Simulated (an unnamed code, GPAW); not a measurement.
This is a calculation of Ti3In for the unnamed code. The cell comes from a database or a generator and needn't be the stable form of this composition.

File input.yaml:

```yaml
crystal:
  lattice:
    - [0.0, 3.321058, 3.321058]
    - [3.321058, 0.0, 3.321058]
    - [3.321058, 3.321058, 0.0]
  atoms:
    - { symbol: In, position: [0.5, 0.5, 0.5] }
    - { symbol: Ti, position: [0.25, 0.25, 0.25] }
    - { symbol: Ti, position: [0.0, 0.0, 0.0] }
    - { symbol: Ti, position: [0.75, 0.75, 0.75] }
kpoints:
  mp_grid: { grid: [7, 7, 7] }
scf:
  occupations: { method: fermi_dirac, width: 0.05 }
hamiltonian:
  xc: pbesol
  pseudopotentials: { kind: all_electron, lapw: { basis_error: 0.001 } }
output:
  forces: true
  stress: true
  eigenvalues: true
  populations: true
```

Potentials or basis: all-electron LAPW, scalar-relativistic.

Run with:

```console
$ dft run input.yaml --threads 2 --pin off --max-ram 8192MiB --backend cpu --events-out ev --progress --plain --runs-dir out
```

Q: Set up the same calculation for GPAW 26.7.0 (ASE script). Potentials or basis there: PAW data sets generated for this functional, cutoff 600 eV.

A: As run (cutoffs and basis follow the program's own potentials, and thresholds, step limits or extra output files can differ):

Contents of run.py:

```python
from ase import Atoms
from ase.dft.bandgap import bandgap
from ase.io import write
from ase.units import Bohr, GPa
from gpaw import GPAW, PW, setup_paths
from gpaw.elf import elf_from_dft_calculation

setup_paths.insert(0, '.')

atoms = Atoms(['In', 'Ti', 'Ti', 'Ti'],
              cell=[[0.0, 3.321058, 3.321058],
                    [3.321058, 0.0, 3.321058],
                    [3.321058, 3.321058, 0.0]],
              scaled_positions=[[0.5, 0.5, 0.5],
                                [0.25, 0.25, 0.25],
                                [0.0, 0.0, 0.0],
                                [0.75, 0.75, 0.75]],
              pbc=True)

calc = GPAW(mode=PW(600),
            xc='PBEsol',
            kpts={'size': (7, 7, 7), 'gamma': True},
            occupations={'name': 'fermi-dirac', 'width': 0.05},
            nbands=44,
            convergence={'density': 1e-05, 'energy': 1e-05},
            maxiter=150,
            txt='gpaw.txt')
atoms.calc = calc
energy = atoms.get_potential_energy()
forces = atoms.get_forces()
stress = atoms.get_stress()
calc.write('gs.gpw')
write('result.traj', atoms)
print(f'Energy: {energy:.6f} eV')
print('Forces (eV/A):')
print(forces.round(4))
print('Stress (GPa):', (stress / GPa).round(3))
print('Fermi level:', round(calc.get_fermi_level(), 4), 'eV')
print(f'Gap: {bandgap(calc)[0]:.4f} eV, direct: {bandgap(calc, direct=True)[0]:.4f} eV')

# fields on the real-space grid
write('density.cube', atoms, data=calc.get_pseudo_density() * Bohr**3)
write('potential.cube', atoms, data=calc.get_electrostatic_potential())
write('elf.cube', atoms, data=elf_from_dft_calculation(calc).data)
```

Potentials or basis: PAW data sets generated in the run's folder for this functional, pw.

Command:

```sh
$ gpaw-setup -f PBEsol In Ti
$ OMP_NUM_THREADS=1 python run.py
```

Both were run:

|  | unnamed code | GPAW |
| --- | --- | --- |
| Pressure | -5.3 GPa | -5.9 GPa |

Where the unnamed code's input types no cutoff or centring, it takes its own default and a Γ-centred mesh.

Pressure is positive in compression.

Wall-clock times with 4 atoms in the input: PBEsol single point in the unnamed code, 9.3 s on 2 threads, on Arm Neoverse V2. The hosts were shared, and the unnamed code was a development build.
